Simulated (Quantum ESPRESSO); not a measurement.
# CuF2 in Quantum ESPRESSO: the effect of Hubbard term

Crystal: CuF2.

```
Cu F
1.0
     3.30900    0.00000    0.00000
     0.00000    4.56900    0.00000
    -2.77045    0.00000    4.59082
Cu F
2 4
Direct
  0.00000 0.00000 0.00000
  0.00000 0.50000 0.50000
  0.25580 0.29680 0.29510
  0.74420 0.79680 0.20490
  0.74420 0.70320 0.70490
  0.25580 0.20320 0.79510
```

Alike in all runs:

```yaml
Program: Quantum ESPRESSO 7.5
Task: single point
Functional: LDA
Potentials_or_basis: GBRV 1.5 LDA
Cutoff: 762 eV
Density_cutoff: 6095 eV
k_mesh: 5 × 3 × 3
Occupations: gaussian, width 0.05 eV
Spin: collinear spin, antiferromagnetic start
Starting_moments: "[1.0, -1.0, 0.0, 0.0, 0.0, 0.0] μB"
Hubbard_projectors: ortho-atomic
Double: 3
Start_of_the_occupations: atomic
Moments_locked: none
Magnetic_state_asked_for: afm
Form_of_the_LDA_correlation: PZ81
```

```csv
Hubbard term,gap on the mesh (eV),pressure (GPa),largest force (eV/Å)
none,0.11,-7.7,0.25
Cu d U = 1 eV,0.53,-7.6,0.23
Cu d U = 2 eV,0.99,-7.3,0.20
Cu d U = 3 eV,1.47,-7.1,0.16
Cu d U = 4 eV,?,?,?
Cu d U = 5 eV,2.40,-6.4,0.09
Cu d U = 6 eV,2.86,-6.0,0.07
Cu d U = 8 eV,3.79,-4.6,0.08
```

Question: What does the run with Hubbard term Cu d U = 4 eV give?

Answer: gap on the mesh 1.94 eV; pressure -6.9 GPa; largest force 0.13 eV/Å.

Worked out: A straight line through the other rows of the gap on the mesh, of slope 0.463 eV per eV, gives 1.93 eV, against the run's 1.94. A parabola through the other rows of the pressure, of slope 0.376 GPa per eV there, gives -6.8 GPa, against the run's -6.9. A parabola through the other rows of the largest force, of slope -0.0246 eV/Å per eV there, gives 0.12 eV/Å, against the run's 0.13.

Caveats: all runs use coarse meshes; an odd mesh through Γ misses points on the zone boundary, where band edges often lie.

A gap of «none» marks a metal or a gap under the smearing width.

Wall time of the runs with 6 atoms in the input: LDA single point, 74 s; LDA+U single point (7 runs), 90 s to 1.9 min each. They ran on 2 MPI ranks of Arm Neoverse V1. This isn't a like-for-like benchmark. The hosts were shared with other jobs.
